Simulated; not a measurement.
## HfMo₂: eigenvalues along the path

```
CELL_PARAMETERS angstrom
0.00000 3.77750 3.77750
3.77750 0.00000 3.77750
3.77750 3.77750 0.00000
ATOMIC_POSITIONS crystal
Hf 0.50000 0.50000 0.50000
Hf 0.75000 0.75000 0.75000
Mo 0.12500 0.12500 0.12500
Mo 0.62500 0.12500 0.12500
Mo 0.12500 0.12500 0.62500
Mo 0.12500 0.62500 0.12500
```

Atoms are numbered in the order listed.

The cell is COD entry 1537907, as deposited and not checked against the literature; nothing was relaxed.

No spin–orbit coupling, which matters for the heavy atoms here.

Theory: DFT, PBE, all-electron LAPW, scalar-relativistic.

Settings: a Γ-centred 8×8×8 k mesh, Fermi–Dirac smearing of 0.03 eV, basis error target 0.5 meV/atom, no spin polarisation.

Path points, in fractions of the reciprocal vectors: Γ (0.000, 0.000, 0.000), X (0.500, 0.000, 0.500), U (0.625, 0.250, 0.625), K (0.375, 0.375, 0.750), L (0.500, 0.500, 0.500), W (0.500, 0.250, 0.750). Levels in eV from the Fermi level; bands 73 to 121, counted from the lowest band of the run. The gap is zero.

```
# k(1/Å) point b73 b74 b75 b76 b77 b78 b79 b80 b81 b82 b83 b84 b85 b86 b87 b88 b89 b90 b91 b92 b93 b94 b95 b96 b97 b98 b99 b100 b101 b102 b103 b104 b105 b106 b107 b108 b109 b110 b111 b112 b113 b114 b115 b116 b117 b118 b119 b120 b121
0.000 Γ -11.57 -11.55 -11.55 -11.55 -11.55 -11.55 -11.55 -11.53 -11.53 -11.53 -11.53 -11.53 -11.53 -11.53 -6.85 -5.51 -3.92 -3.92 -3.92 -2.88 -2.88 -2.88 -2.47 -2.47 -0.37 -0.37 0.40 0.40 0.40 0.93 0.93 0.93 1.44 1.44 1.82 1.82 1.82 3.02 3.57 3.57 3.57 5.29 5.29 5.29 5.53 5.53 6.92 8.17 8.17
0.104 - -11.57 -11.55 -11.55 -11.55 -11.55 -11.55 -11.55 -11.53 -11.53 -11.53 -11.53 -11.53 -11.53 -11.53 -6.79 -5.47 -3.91 -3.88 -3.88 -2.96 -2.86 -2.86 -2.45 -2.44 -0.41 -0.38 0.27 0.33 0.33 0.92 0.95 0.95 1.43 1.45 1.82 1.82 1.88 2.75 3.55 3.55 3.88 5.19 5.22 5.22 5.43 5.50 6.90 8.02 8.02
0.208 - -11.56 -11.55 -11.55 -11.55 -11.55 -11.55 -11.55 -11.53 -11.53 -11.53 -11.53 -11.53 -11.53 -11.53 -6.60 -5.33 -3.88 -3.77 -3.77 -3.13 -2.78 -2.78 -2.42 -2.34 -0.49 -0.43 -0.08 0.16 0.16 0.91 0.91 0.91 1.39 1.46 1.87 1.87 2.04 2.32 3.48 3.48 4.38 4.93 5.07 5.07 5.18 5.42 6.93 7.66 7.66
0.312 - -11.56 -11.55 -11.55 -11.55 -11.55 -11.54 -11.54 -11.54 -11.54 -11.53 -11.53 -11.53 -11.53 -11.53 -6.31 -5.10 -3.85 -3.60 -3.60 -3.32 -2.65 -2.65 -2.37 -2.20 -0.62 -0.61 -0.55 -0.06 -0.06 0.73 0.73 0.92 1.34 1.46 1.83 2.03 2.03 2.27 3.30 3.30 4.55 4.85 4.90 4.98 4.98 5.31 7.12 7.19 7.19
0.416 - -11.56 -11.55 -11.55 -11.55 -11.55 -11.54 -11.54 -11.54 -11.54 -11.53 -11.53 -11.53 -11.53 -11.53 -5.92 -4.79 -3.84 -3.45 -3.38 -3.38 -2.44 -2.44 -2.35 -2.01 -1.02 -0.95 -0.73 -0.35 -0.35 0.50 0.50 0.92 1.28 1.30 1.47 2.22 2.22 2.49 3.01 3.01 4.15 4.51 5.02 5.02 5.16 5.39 6.70 6.70 7.21
0.520 - -11.56 -11.55 -11.55 -11.55 -11.55 -11.54 -11.54 -11.54 -11.54 -11.54 -11.53 -11.53 -11.53 -11.53 -5.45 -4.41 -3.83 -3.53 -3.14 -3.14 -2.42 -2.15 -2.15 -1.80 -1.38 -1.37 -0.85 -0.70 -0.70 0.26 0.26 0.52 1.10 1.30 1.51 2.28 2.28 2.59 2.82 2.82 3.86 4.20 4.99 5.15 5.15 5.73 6.22 6.22 6.76
0.624 - -11.56 -11.55 -11.55 -11.55 -11.55 -11.55 -11.55 -11.54 -11.53 -11.53 -11.53 -11.53 -11.53 -11.53 -4.96 -3.99 -3.81 -3.58 -2.89 -2.89 -2.63 -1.84 -1.80 -1.80 -1.58 -1.52 -1.07 -1.07 -0.96 -0.13 0.00 0.00 1.19 1.37 1.56 2.04 2.04 2.44 2.96 2.96 3.85 4.00 4.78 5.22 5.22 5.43 5.89 5.89 6.80
0.728 - -11.56 -11.55 -11.55 -11.55 -11.55 -11.55 -11.54 -11.54 -11.53 -11.53 -11.53 -11.53 -11.53 -11.53 -4.47 -3.83 -3.60 -3.60 -2.86 -2.66 -2.66 -2.32 -1.45 -1.45 -1.44 -1.38 -1.37 -1.37 -1.08 -0.73 -0.31 -0.31 1.34 1.53 1.56 1.82 1.82 2.11 3.18 3.18 4.02 4.04 4.55 4.81 5.06 5.06 5.84 5.84 7.20
0.832 X -11.55 -11.55 -11.55 -11.55 -11.55 -11.55 -11.54 -11.54 -11.53 -11.53 -11.53 -11.53 -11.53 -11.53 -4.07 -4.07 -3.49 -3.49 -2.75 -2.75 -2.55 -2.55 -1.55 -1.55 -1.22 -1.22 -1.18 -1.18 -1.18 -1.18 -0.51 -0.51 1.48 1.48 1.74 1.74 1.78 1.78 3.28 3.28 4.30 4.30 4.30 4.30 4.95 4.95 5.87 5.87 7.60
0.868 - -11.55 -11.55 -11.55 -11.55 -11.55 -11.55 -11.54 -11.54 -11.53 -11.53 -11.53 -11.53 -11.53 -11.53 -4.07 -4.07 -3.50 -3.50 -2.75 -2.74 -2.55 -2.54 -1.56 -1.55 -1.30 -1.26 -1.22 -1.20 -1.12 -1.10 -0.50 -0.48 1.42 1.48 1.62 1.79 1.81 1.90 3.27 3.28 4.28 4.29 4.30 4.32 4.95 4.97 5.80 5.87 7.61
0.905 - -11.55 -11.55 -11.55 -11.55 -11.55 -11.55 -11.54 -11.54 -11.54 -11.53 -11.53 -11.53 -11.53 -11.53 -4.07 -4.06 -3.51 -3.51 -2.76 -2.72 -2.53 -2.51 -1.60 -1.56 -1.37 -1.34 -1.23 -1.23 -1.06 -1.01 -0.50 -0.42 1.31 1.49 1.50 1.81 1.94 2.03 3.25 3.27 4.22 4.27 4.33 4.36 4.93 5.00 5.63 5.88 7.62
0.942 - -11.55 -11.55 -11.55 -11.55 -11.55 -11.55 -11.54 -11.54 -11.54 -11.53 -11.53 -11.53 -11.53 -11.53 -4.07 -4.04 -3.53 -3.51 -2.78 -2.69 -2.50 -2.47 -1.68 -1.59 -1.41 -1.40 -1.28 -1.25 -1.01 -0.92 -0.48 -0.32 1.20 1.35 1.54 1.85 2.09 2.16 3.21 3.26 4.14 4.22 4.37 4.41 4.90 5.06 5.39 5.89 7.64
0.979 - -11.55 -11.55 -11.55 -11.55 -11.55 -11.55 -11.54 -11.54 -11.54 -11.53 -11.53 -11.53 -11.53 -11.53 -4.06 -4.03 -3.57 -3.51 -2.81 -2.65 -2.47 -2.42 -1.79 -1.65 -1.45 -1.43 -1.32 -1.27 -0.97 -0.85 -0.45 -0.21 1.11 1.22 1.58 1.90 2.24 2.28 3.17 3.24 4.04 4.17 4.43 4.48 4.86 5.11 5.13 5.91 7.66
1.015 - -11.56 -11.55 -11.55 -11.55 -11.55 -11.55 -11.54 -11.54 -11.54 -11.53 -11.53 -11.53 -11.53 -11.53 -4.06 -4.02 -3.62 -3.49 -2.84 -2.60 -2.42 -2.38 -1.91 -1.74 -1.48 -1.44 -1.34 -1.30 -0.93 -0.79 -0.42 -0.08 1.02 1.10 1.64 1.97 2.38 2.39 3.13 3.22 3.94 4.10 4.50 4.56 4.81 4.87 5.16 5.94 7.67
1.052 - -11.56 -11.55 -11.55 -11.55 -11.55 -11.55 -11.54 -11.54 -11.54 -11.53 -11.53 -11.53 -11.53 -11.53 -4.06 -4.02 -3.68 -3.45 -2.87 -2.53 -2.36 -2.34 -2.03 -1.83 -1.52 -1.45 -1.35 -1.34 -0.89 -0.74 -0.37 0.05 0.94 0.99 1.70 2.04 2.51 2.52 3.10 3.20 3.84 4.05 4.52 4.58 4.73 4.75 5.21 5.97 7.68
1.089 - -11.56 -11.55 -11.55 -11.55 -11.55 -11.55 -11.54 -11.54 -11.54 -11.53 -11.53 -11.53 -11.53 -11.53 -4.06 -4.03 -3.76 -3.39 -2.90 -2.45 -2.31 -2.30 -2.16 -1.92 -1.57 -1.46 -1.38 -1.33 -0.85 -0.70 -0.32 0.19 0.88 0.89 1.77 2.11 2.61 2.64 3.08 3.17 3.74 3.99 4.29 4.67 4.67 4.80 5.24 6.01 7.68
1.126 U -11.56 -11.55 -11.55 -11.55 -11.55 -11.55 -11.54 -11.54 -11.54 -11.54 -11.53 -11.53 -11.53 -11.53 -4.07 -4.05 -3.86 -3.33 -2.92 -2.37 -2.28 -2.28 -2.22 -2.00 -1.62 -1.49 -1.43 -1.28 -0.82 -0.67 -0.25 0.33 0.81 0.82 1.84 2.18 2.71 2.71 3.09 3.14 3.65 3.95 4.06 4.59 4.75 4.90 5.27 6.07 7.67
1.189 - -11.56 -11.55 -11.55 -11.55 -11.55 -11.55 -11.54 -11.54 -11.54 -11.54 -11.53 -11.53 -11.53 -11.53 -4.08 -4.04 -3.91 -3.30 -2.93 -2.38 -2.32 -2.26 -2.16 -2.05 -1.69 -1.50 -1.39 -1.25 -0.80 -0.67 -0.21 0.37 0.76 0.80 1.91 2.22 2.72 2.75 3.08 3.13 3.64 3.96 3.98 4.51 4.81 4.95 5.28 6.00 7.77
1.253 - -11.56 -11.55 -11.55 -11.55 -11.55 -11.55 -11.54 -11.54 -11.54 -11.54 -11.53 -11.53 -11.53 -11.53 -4.10 -4.03 -3.95 -3.30 -2.92 -2.44 -2.30 -2.26 -2.13 -2.06 -1.78 -1.46 -1.30 -1.21 -0.79 -0.67 -0.21 0.34 0.71 0.81 2.01 2.27 2.70 2.77 3.01 3.15 3.67 3.96 4.02 4.43 4.82 4.96 5.31 5.82 8.01
1.317 - -11.56 -11.55 -11.55 -11.55 -11.55 -11.54 -11.54 -11.54 -11.54 -11.54 -11.53 -11.53 -11.53 -11.53 -4.10 -4.04 -3.97 -3.31 -2.91 -2.46 -2.32 -2.28 -2.16 -2.00 -1.85 -1.41 -1.27 -1.13 -0.85 -0.59 -0.26 0.30 0.67 0.82 2.12 2.31 2.65 2.79 2.94 3.18 3.70 3.94 4.16 4.40 4.79 4.92 5.35 5.67 8.25
1.380 - -11.56 -11.55 -11.55 -11.55 -11.55 -11.54 -11.54 -11.54 -11.54 -11.54 -11.53 -11.53 -11.53 -11.53 -4.10 -4.04 -3.97 -3.31 -2.90 -2.45 -2.35 -2.28 -2.17 -1.94 -1.91 -1.38 -1.28 -1.07 -0.89 -0.53 -0.31 0.29 0.66 0.82 2.16 2.32 2.61 2.80 2.91 3.19 3.72 3.91 4.30 4.34 4.77 4.87 5.37 5.62 8.36
1.444 - -11.56 -11.55 -11.55 -11.55 -11.55 -11.54 -11.54 -11.54 -11.54 -11.54 -11.53 -11.53 -11.53 -11.53 -4.10 -4.04 -3.97 -3.31 -2.91 -2.46 -2.32 -2.28 -2.16 -2.00 -1.85 -1.41 -1.27 -1.13 -0.85 -0.59 -0.26 0.30 0.67 0.82 2.12 2.31 2.65 2.79 2.94 3.18 3.70 3.94 4.16 4.40 4.79 4.92 5.35 5.67 8.25
1.508 - -11.56 -11.55 -11.55 -11.55 -11.55 -11.55 -11.54 -11.54 -11.54 -11.54 -11.53 -11.53 -11.53 -11.53 -4.10 -4.03 -3.95 -3.30 -2.92 -2.44 -2.30 -2.26 -2.13 -2.06 -1.78 -1.46 -1.30 -1.21 -0.79 -0.67 -0.21 0.34 0.71 0.81 2.01 2.27 2.70 2.77 3.01 3.15 3.67 3.96 4.02 4.43 4.82 4.96 5.31 5.82 8.01
1.571 - -11.56 -11.55 -11.55 -11.55 -11.55 -11.55 -11.54 -11.54 -11.54 -11.54 -11.53 -11.53 -11.53 -11.53 -4.08 -4.04 -3.91 -3.30 -2.93 -2.38 -2.32 -2.26 -2.16 -2.05 -1.69 -1.50 -1.39 -1.25 -0.80 -0.67 -0.21 0.37 0.76 0.80 1.91 2.22 2.72 2.75 3.08 3.13 3.64 3.96 3.98 4.51 4.81 4.95 5.28 6.00 7.77
1.635 K -11.56 -11.55 -11.55 -11.55 -11.55 -11.55 -11.54 -11.54 -11.54 -11.54 -11.53 -11.53 -11.53 -11.53 -4.07 -4.05 -3.86 -3.33 -2.92 -2.37 -2.28 -2.28 -2.22 -2.00 -1.62 -1.49 -1.43 -1.28 -0.82 -0.67 -0.25 0.33 0.81 0.82 1.84 2.18 2.71 2.71 3.09 3.14 3.65 3.95 4.06 4.59 4.75 4.90 5.27 6.07 7.67
1.745 - -11.56 -11.55 -11.55 -11.55 -11.54 -11.54 -11.54 -11.54 -11.54 -11.54 -11.53 -11.53 -11.53 -11.53 -4.27 -4.14 -4.08 -3.19 -2.98 -2.63 -2.20 -2.18 -1.95 -1.93 -1.77 -1.66 -1.60 -1.05 -0.78 -0.58 0.01 0.63 0.74 0.75 2.05 2.34 2.58 2.84 3.16 3.16 3.50 3.73 3.88 4.40 4.92 5.23 5.28 6.38 7.52
1.856 - -11.56 -11.55 -11.55 -11.55 -11.55 -11.54 -11.54 -11.54 -11.54 -11.54 -11.53 -11.53 -11.53 -11.53 -4.77 -4.30 -4.05 -3.22 -3.07 -2.94 -2.35 -1.93 -1.89 -1.83 -1.80 -1.55 -1.35 -0.88 -0.74 -0.48 0.34 0.57 0.78 1.06 2.11 2.29 2.29 2.70 3.14 3.36 3.63 3.66 4.02 4.59 4.95 5.23 5.58 6.90 7.21
1.966 - -11.56 -11.55 -11.55 -11.55 -11.55 -11.54 -11.54 -11.54 -11.54 -11.54 -11.53 -11.53 -11.53 -11.53 -5.31 -4.54 -3.95 -3.34 -3.22 -3.21 -2.46 -2.23 -1.99 -1.79 -1.52 -1.16 -0.97 -0.76 -0.41 -0.31 0.61 0.71 0.90 1.20 1.67 2.11 2.49 2.64 3.21 3.35 3.51 3.96 4.40 4.93 5.11 5.14 5.96 6.80 7.57
2.076 - -11.56 -11.55 -11.55 -11.55 -11.55 -11.54 -11.54 -11.54 -11.54 -11.53 -11.53 -11.53 -11.53 -11.53 -5.81 -4.81 -3.82 -3.44 -3.42 -3.41 -2.56 -2.49 -2.15 -1.95 -1.12 -0.81 -0.73 -0.39 -0.39 0.31 0.74 1.03 1.06 1.30 1.39 1.93 2.26 2.66 3.32 3.47 3.56 4.34 4.77 4.98 5.09 5.59 6.38 6.45 7.54
2.186 - -11.56 -11.55 -11.55 -11.55 -11.55 -11.54 -11.54 -11.54 -11.54 -11.53 -11.53 -11.53 -11.53 -11.53 -6.24 -5.08 -3.79 -3.63 -3.59 -3.34 -2.68 -2.67 -2.28 -2.17 -0.77 -0.46 -0.39 -0.32 -0.13 0.76 0.89 1.07 1.32 1.33 1.63 1.81 2.04 2.35 3.42 3.55 3.98 4.71 5.08 5.09 5.12 5.33 6.74 6.86 7.19
2.297 - -11.56 -11.55 -11.55 -11.55 -11.55 -11.55 -11.55 -11.54 -11.54 -11.53 -11.53 -11.53 -11.53 -11.53 -6.57 -5.31 -3.84 -3.78 -3.76 -3.14 -2.80 -2.78 -2.38 -2.34 -0.52 -0.39 -0.07 0.05 0.11 0.90 0.96 1.02 1.39 1.44 1.79 1.89 2.02 2.23 3.50 3.54 4.29 4.92 5.00 5.19 5.26 5.33 6.88 7.39 7.53
2.407 - -11.57 -11.55 -11.55 -11.55 -11.55 -11.55 -11.55 -11.53 -11.53 -11.53 -11.53 -11.53 -11.53 -11.53 -6.78 -5.46 -3.90 -3.88 -3.87 -2.96 -2.87 -2.86 -2.45 -2.44 -0.40 -0.38 0.26 0.31 0.31 0.93 0.95 0.96 1.43 1.45 1.81 1.83 1.87 2.72 3.55 3.56 3.90 5.14 5.21 5.26 5.44 5.48 6.90 7.87 7.99
2.517 Γ -11.57 -11.55 -11.55 -11.55 -11.55 -11.55 -11.55 -11.53 -11.53 -11.53 -11.53 -11.53 -11.53 -11.53 -6.85 -5.51 -3.92 -3.92 -3.92 -2.88 -2.88 -2.88 -2.47 -2.47 -0.37 -0.37 0.40 0.40 0.40 0.93 0.93 0.93 1.44 1.44 1.82 1.82 1.82 3.02 3.57 3.57 3.57 5.29 5.29 5.29 5.53 5.53 6.92 8.17 8.17
2.607 - -11.57 -11.55 -11.55 -11.55 -11.55 -11.55 -11.55 -11.53 -11.53 -11.53 -11.53 -11.53 -11.53 -11.53 -6.80 -5.48 -3.90 -3.89 -3.89 -2.93 -2.87 -2.87 -2.45 -2.45 -0.38 -0.38 0.30 0.34 0.34 0.94 0.95 0.95 1.44 1.44 1.81 1.84 1.84 2.80 3.56 3.56 3.81 5.20 5.20 5.29 5.48 5.48 6.90 7.88 8.20
2.697 - -11.57 -11.55 -11.55 -11.55 -11.55 -11.55 -11.55 -11.53 -11.53 -11.53 -11.53 -11.53 -11.53 -11.53 -6.66 -5.38 -3.86 -3.82 -3.82 -3.06 -2.83 -2.83 -2.40 -2.40 -0.42 -0.42 0.03 0.18 0.18 0.95 0.98 0.98 1.43 1.43 1.79 1.90 1.90 2.40 3.53 3.53 4.24 4.98 4.98 5.29 5.37 5.37 6.87 7.38 8.23
2.787 - -11.56 -11.55 -11.55 -11.55 -11.55 -11.54 -11.54 -11.54 -11.54 -11.53 -11.53 -11.53 -11.53 -11.53 -6.44 -5.22 -3.81 -3.71 -3.71 -3.21 -2.76 -2.76 -2.31 -2.31 -0.49 -0.49 -0.34 -0.03 -0.03 0.93 1.02 1.02 1.40 1.40 1.75 1.98 1.99 1.99 3.44 3.44 4.63 4.73 4.73 5.24 5.24 5.29 6.68 7.01 8.16
2.877 - -11.56 -11.55 -11.55 -11.55 -11.55 -11.54 -11.54 -11.54 -11.54 -11.53 -11.53 -11.53 -11.53 -11.53 -6.14 -5.05 -3.79 -3.58 -3.58 -3.33 -2.67 -2.67 -2.18 -2.18 -0.75 -0.60 -0.60 -0.27 -0.27 0.79 1.05 1.05 1.38 1.38 1.67 1.71 2.08 2.08 3.24 3.24 4.56 4.56 4.79 5.16 5.16 5.29 6.25 7.10 7.91
2.967 - -11.56 -11.55 -11.55 -11.55 -11.55 -11.54 -11.54 -11.54 -11.54 -11.54 -11.53 -11.53 -11.53 -11.53 -5.78 -4.88 -3.85 -3.44 -3.44 -3.35 -2.55 -2.55 -2.02 -2.02 -1.13 -0.75 -0.75 -0.52 -0.52 0.39 1.10 1.10 1.41 1.41 1.64 1.67 2.10 2.10 2.93 2.93 4.51 4.52 4.52 5.17 5.17 5.29 6.07 7.37 7.54
3.057 - -11.56 -11.55 -11.55 -11.55 -11.55 -11.54 -11.54 -11.54 -11.54 -11.54 -11.53 -11.53 -11.53 -11.53 -5.39 -4.77 -3.97 -3.32 -3.32 -3.30 -2.41 -2.41 -1.83 -1.83 -1.40 -0.94 -0.94 -0.77 -0.77 -0.11 1.19 1.19 1.48 1.48 1.64 1.80 2.02 2.02 2.60 2.60 4.00 4.56 4.56 5.29 5.29 5.29 6.04 7.13 7.13
3.147 - -11.56 -11.55 -11.55 -11.55 -11.55 -11.55 -11.55 -11.54 -11.54 -11.54 -11.53 -11.53 -11.53 -11.53 -5.02 -4.69 -4.17 -3.24 -3.23 -3.23 -2.28 -2.28 -1.64 -1.64 -1.48 -1.13 -1.13 -0.98 -0.98 -0.58 1.34 1.34 1.58 1.58 1.62 1.84 1.84 2.03 2.34 2.34 3.53 4.63 4.63 5.29 5.46 5.46 6.03 6.76 6.76
3.237 L -11.56 -11.55 -11.55 -11.55 -11.55 -11.55 -11.55 -11.54 -11.54 -11.54 -11.53 -11.53 -11.53 -11.53 -4.87 -4.54 -4.38 -3.22 -3.21 -3.21 -2.22 -2.22 -1.51 -1.51 -1.44 -1.26 -1.26 -1.06 -1.06 -0.80 1.51 1.51 1.59 1.59 1.61 1.68 1.68 2.16 2.24 2.24 3.31 4.66 4.66 5.29 5.57 5.57 6.03 6.59 6.59
3.311 - -11.56 -11.55 -11.55 -11.55 -11.55 -11.55 -11.55 -11.54 -11.54 -11.54 -11.53 -11.53 -11.53 -11.53 -4.84 -4.53 -4.37 -3.21 -3.21 -3.18 -2.21 -2.21 -1.56 -1.54 -1.47 -1.24 -1.20 -1.08 -1.06 -0.84 1.30 1.31 1.33 1.68 1.81 1.82 1.95 1.97 2.25 2.45 3.31 4.57 4.65 5.22 5.49 5.55 6.16 6.51 6.59
3.384 - -11.56 -11.55 -11.55 -11.55 -11.55 -11.55 -11.55 -11.54 -11.54 -11.54 -11.53 -11.53 -11.53 -11.53 -4.75 -4.48 -4.33 -3.21 -3.17 -3.11 -2.20 -2.18 -1.67 -1.66 -1.45 -1.24 -1.16 -1.10 -1.02 -0.93 0.99 1.08 1.11 1.71 1.74 2.05 2.09 2.23 2.26 2.68 3.31 4.36 4.63 5.04 5.32 5.51 6.30 6.38 6.63
3.458 - -11.56 -11.55 -11.55 -11.55 -11.55 -11.55 -11.55 -11.54 -11.54 -11.54 -11.53 -11.53 -11.53 -11.53 -4.61 -4.41 -4.27 -3.22 -3.12 -2.99 -2.19 -2.13 -1.82 -1.78 -1.41 -1.37 -1.20 -1.07 -1.02 -0.91 0.67 0.86 0.93 1.52 1.78 2.24 2.29 2.40 2.48 2.90 3.34 4.08 4.60 4.85 5.10 5.43 6.03 6.36 6.93
3.531 - -11.56 -11.55 -11.55 -11.55 -11.55 -11.54 -11.54 -11.54 -11.54 -11.53 -11.53 -11.53 -11.53 -11.53 -4.42 -4.32 -4.20 -3.23 -3.05 -2.82 -2.21 -2.09 -1.96 -1.90 -1.60 -1.36 -1.23 -1.14 -0.99 -0.78 0.34 0.66 0.80 1.28 1.88 2.26 2.49 2.63 2.69 3.08 3.43 3.81 4.53 4.67 4.89 5.30 5.76 6.18 7.36
3.605 - -11.56 -11.55 -11.55 -11.55 -11.55 -11.54 -11.54 -11.54 -11.54 -11.54 -11.53 -11.53 -11.53 -11.53 -4.21 -4.20 -4.12 -3.26 -2.98 -2.63 -2.27 -2.11 -2.09 -1.94 -1.81 -1.34 -1.25 -1.18 -0.94 -0.65 0.01 0.48 0.71 1.04 2.01 2.29 2.60 2.79 2.83 3.15 3.63 3.67 4.45 4.48 4.77 5.11 5.54 5.92 7.84
3.678 - -11.56 -11.55 -11.55 -11.55 -11.55 -11.54 -11.54 -11.54 -11.54 -11.54 -11.53 -11.53 -11.53 -11.53 -4.10 -4.04 -3.97 -3.31 -2.90 -2.45 -2.35 -2.28 -2.17 -1.94 -1.91 -1.38 -1.28 -1.07 -0.89 -0.53 -0.31 0.29 0.66 0.82 2.16 2.32 2.61 2.80 2.91 3.19 3.72 3.91 4.30 4.34 4.77 4.87 5.37 5.62 8.36
3.752 - -11.56 -11.55 -11.55 -11.55 -11.55 -11.55 -11.54 -11.54 -11.54 -11.54 -11.53 -11.53 -11.53 -11.53 -4.02 -3.99 -3.74 -3.40 -2.82 -2.52 -2.39 -2.39 -2.15 -2.01 -1.83 -1.54 -1.13 -0.96 -0.87 -0.62 -0.38 0.06 0.64 0.69 2.32 2.38 2.56 2.63 3.03 3.23 3.82 4.06 4.27 4.36 4.66 4.81 5.23 5.31 8.88
3.825 W -11.56 -11.56 -11.55 -11.55 -11.55 -11.55 -11.54 -11.54 -11.54 -11.54 -11.53 -11.53 -11.53 -11.53 -3.97 -3.97 -3.55 -3.55 -2.70 -2.70 -2.40 -2.40 -2.07 -2.07 -1.70 -1.70 -0.90 -0.90 -0.89 -0.89 -0.18 -0.18 0.64 0.64 2.46 2.46 2.47 2.47 3.15 3.15 3.95 3.95 4.37 4.37 4.71 4.71 5.17 5.17 9.40
3.877 - -11.56 -11.56 -11.55 -11.55 -11.55 -11.55 -11.54 -11.54 -11.54 -11.54 -11.53 -11.53 -11.53 -11.53 -3.98 -3.98 -3.55 -3.55 -2.70 -2.70 -2.37 -2.37 -2.09 -2.09 -1.68 -1.68 -0.92 -0.92 -0.89 -0.89 -0.18 -0.18 0.66 0.66 2.34 2.34 2.56 2.56 3.14 3.14 3.96 3.96 4.37 4.37 4.75 4.75 5.16 5.16 9.26
3.929 - -11.56 -11.56 -11.55 -11.55 -11.55 -11.55 -11.54 -11.54 -11.54 -11.54 -11.53 -11.53 -11.53 -11.53 -3.98 -3.98 -3.56 -3.56 -2.71 -2.71 -2.31 -2.31 -2.12 -2.12 -1.63 -1.63 -0.97 -0.97 -0.91 -0.91 -0.18 -0.18 0.72 0.72 2.20 2.20 2.60 2.60 3.12 3.12 4.00 4.00 4.36 4.36 4.86 4.86 5.14 5.14 9.01
3.981 - -11.56 -11.56 -11.55 -11.55 -11.55 -11.55 -11.54 -11.54 -11.54 -11.54 -11.53 -11.53 -11.53 -11.53 -3.99 -3.99 -3.57 -3.57 -2.72 -2.72 -2.30 -2.30 -2.07 -2.07 -1.57 -1.57 -1.04 -1.04 -0.92 -0.92 -0.20 -0.20 0.82 0.82 2.05 2.05 2.56 2.56 3.12 3.12 4.06 4.06 4.36 4.36 5.02 5.02 5.11 5.11 8.73
4.033 - -11.55 -11.55 -11.55 -11.55 -11.55 -11.55 -11.54 -11.54 -11.54 -11.54 -11.53 -11.53 -11.53 -11.53 -4.01 -4.01 -3.56 -3.56 -2.73 -2.73 -2.36 -2.36 -1.93 -1.93 -1.52 -1.52 -1.10 -1.10 -0.95 -0.95 -0.25 -0.25 0.95 0.95 1.91 1.91 2.44 2.44 3.15 3.15 4.12 4.12 4.34 4.34 5.07 5.07 5.22 5.22 8.43
4.085 - -11.55 -11.55 -11.55 -11.55 -11.55 -11.55 -11.54 -11.54 -11.54 -11.54 -11.53 -11.53 -11.53 -11.53 -4.03 -4.03 -3.55 -3.55 -2.74 -2.74 -2.43 -2.43 -1.77 -1.77 -1.48 -1.48 -1.15 -1.15 -0.98 -0.98 -0.33 -0.33 1.10 1.10 1.80 1.80 2.28 2.28 3.20 3.20 4.19 4.19 4.33 4.33 5.03 5.03 5.44 5.44 8.14
4.137 - -11.55 -11.55 -11.55 -11.55 -11.55 -11.55 -11.54 -11.54 -11.54 -11.54 -11.53 -11.53 -11.53 -11.53 -4.05 -4.05 -3.52 -3.52 -2.74 -2.74 -2.49 -2.49 -1.63 -1.63 -1.43 -1.43 -1.18 -1.18 -1.02 -1.02 -0.41 -0.41 1.26 1.26 1.72 1.72 2.10 2.10 3.24 3.24 4.24 4.24 4.32 4.32 4.99 4.99 5.64 5.64 7.88
4.189 - -11.55 -11.55 -11.55 -11.55 -11.55 -11.55 -11.54 -11.54 -11.53 -11.53 -11.53 -11.53 -11.53 -11.53 -4.07 -4.07 -3.50 -3.50 -2.74 -2.74 -2.54 -2.54 -1.56 -1.56 -1.32 -1.32 -1.19 -1.19 -1.09 -1.09 -0.48 -0.48 1.41 1.41 1.69 1.69 1.92 1.92 3.27 3.27 4.28 4.28 4.31 4.31 4.96 4.96 5.80 5.80 7.68
4.241 X -11.55 -11.55 -11.55 -11.55 -11.55 -11.55 -11.54 -11.54 -11.53 -11.53 -11.53 -11.53 -11.53 -11.53 -4.07 -4.07 -3.49 -3.49 -2.75 -2.75 -2.55 -2.55 -1.55 -1.55 -1.22 -1.22 -1.18 -1.18 -1.18 -1.18 -0.51 -0.51 1.48 1.48 1.74 1.74 1.78 1.78 3.28 3.28 4.30 4.30 4.30 4.30 4.95 4.95 5.87 5.87 7.60
```

Run time: the run behind this (6 atoms in its input) took 57 s on 2 threads (processor not recorded). The program was a development build.
